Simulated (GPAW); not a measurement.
Crystal: CdS (Hawleyite).

```
Cd S
1.0
     0.00000    2.91650    2.91650
     2.91650    0.00000    2.91650
     2.91650    2.91650    0.00000
Cd S
1 1
Direct
  0.00000 0.00000 0.00000
  0.75000 0.75000 0.75000
```

| Item | Value |
| --- | --- |
| Program | GPAW 26.7.0 |
| Task | relaxation of cell and atoms |
| Functional | RPBE |
| Dispersion | D3(BJ) |
| Potentials or basis | the program's PAW data sets (release 1.2.1) made for this functional |
| Cutoff | 600 eV |
| Basis | pw |
| k mesh | 8 × 8 × 8 |
| Occupations | fermi-dirac, width 0.05 eV |
| Spin | no spin polarisation |

At the start: pressure -4.0 GPa; volume 24.81 Å³/atom.

Task: How do energy, volume and symmetry change on relaxing?

Result: Over 4 steps the energy falls by 20.1 meV/atom and the volume is 23.25 Å³/atom (-6.3 %); space group F-43m (No. 216, to 0.05 Å).

The path:
| step | energy change (eV) | largest force (eV/Å) | pressure (GPa) | volume (Å³) |
| --- | --- | --- | --- | --- |
| 1 | 0.0000 | 0.0000 | -3.96 | 49.62 |
| 2 | -0.0144 | 0.0000 | -3.26 | 48.97 |
| 3 | -0.0400 | 0.0000 | 0.31 | 46.28 |
| 4 | -0.0402 | 0.0000 | -0.02 | 46.49 |

Final structure:
```yaml
crystal:
  lattice:
    - [0.00000, 2.85400, 2.85400]
    - [2.85400, 0.00000, 2.85400]
    - [2.85400, 2.85400, 0.00000]
  atoms:
    - { symbol: Cd, position: [0.00000, 0.00000, 0.00000] }
    - { symbol: S, position: [0.75000, 0.75000, 0.75000] }
```

Caveat: the real-space grid changes only in steps as the cell moves.

Run time: the RPBE+D3(BJ) cell relaxation behind this (2 atoms in its input) needed 64 s of wall time on one thread of Arm Neoverse V1. The host was shared, so the time is rough.
